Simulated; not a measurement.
Starting structure of a cell relaxation (symmetry kept):

```cif
data_structure
_symmetry_space_group_name_H-M 'P 1'
_symmetry_Int_Tables_number 1
_cell_length_a 5.0810
_cell_length_b 5.0810
_cell_length_c 5.0810
_cell_angle_alpha 42.640
_cell_angle_beta 42.640
_cell_angle_gamma 42.640
_cell_volume 54.51
loop_
_atom_site_label
_atom_site_type_symbol
_atom_site_fract_x
_atom_site_fract_y
_atom_site_fract_z
_atom_site_occupancy
In1 In 0.50000 0.50000 0.50000 1
Hg1 Hg 0.00000 0.00000 0.00000 1
```

Method: DFT PBE, scalar-relativistic, plane waves, PAW.

Plane waves to 420 eV, a k mesh through Γ of 12×12×12 on the computed 2-atom cell and Gaussian smearing (0.10 eV); no spin polarisation.

Q: What does it relax to?

A: The volume doesn't move by more than 0.01 Å³/atom to 27.26 Å³/atom, and the energy changes by under 0.1 meV/atom. Final structure:
```cif
data_structure
_symmetry_space_group_name_H-M 'P 1'
_symmetry_Int_Tables_number 1
_cell_length_a 5.0810
_cell_length_b 5.0810
_cell_length_c 5.0810
_cell_angle_alpha 42.640
_cell_angle_beta 42.640
_cell_angle_gamma 42.640
_cell_volume 54.51
loop_
_atom_site_label
_atom_site_type_symbol
_atom_site_fract_x
_atom_site_fract_y
_atom_site_fract_z
_atom_site_occupancy
In1 In 0.50000 0.50000 0.50000 1
Hg1 Hg 0.00000 0.00000 0.00000 1
```

Spin–orbit coupling is left out, which can shift energies with elements as heavy as these.

Run time: a run of the PBE cell relaxation behind this (2 atoms in its input) took 21 s on one thread of Arm Neoverse V2, with a peak memory of 0.49 GiB. The command was `dft run input.yaml --threads 1 --pin off --max-ram 2560MiB --backend cpu --events-out ev --progress --plain --runs-dir out`. The host was shared, and the program was a development build.
